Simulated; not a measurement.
# AlIn₂N₃: the gap against volume

AlIn₂N₃, Cmc2_1, a = 10.187 Å, b = 5.863 Å, c = 5.445 Å. The structure is a Materials Project entry; whether it is the stable form wasn't checked. The program: PBEsol, PAW, 420 eV, Γ-centred 6×6×6 mesh on 12 atoms, Gaussian smearing 0.02 eV; no spin polarisation. Shape and atoms are relaxed at each volume; x = ln(V/V0) with V0 = 13.550 Å³/atom. The gap is read at the mesh points alone.

| x | gap y (eV) |
| --- | --- |
| -0.1278 | 1.494 |
| -0.0943 | 1.352 |
| -0.0619 | 1.216 |
| -0.0305 | 1.083 |
| 0.0000 | 0.954 |
| 0.0296 | 0.828 |
| 0.0583 | 0.708 |
| 0.0953 | ? |

**Question.** Fit a straight line to the other rows, give the volume deformation potential of the gap and its pressure coefficient, and predict the missing gap. B0 = 156.0 GPa.

**Answer.** Means x = -0.03237, y = 1.0907; Σ(Δx)² = 0.02693, ΣΔxΔy = -0.1138; the slope is their ratio. y = 0.9539 − 4.226 x. The slope is the deformation potential a = dE_g/d ln V = -4.23 eV, and dE_g/dP = −a/B0 = 27.1 meV/GPa. At x = 0.0953 the fit asked for gives 0.551 eV. The run gave 0.553 eV, so the fit is 0.002 eV too low, a small miss on the scale of the series.

Semilocal functionals give gaps under the measured ones; changes of the gap mostly carry over better.

Wall-clock times with 12 atoms in the input, where recorded: PBEsol fixed-volume relaxation (7 runs), 80 s to 1.9 min each on 2 threads of Arm Neoverse V2; PBEsol cell relaxation, 3.3 min on 4 threads of Intel Xeon at 2.5 GHz (Skylake/Cascade Lake). This isn't a like-for-like benchmark. The hosts were shared, so the times are rough. The program was a development build.
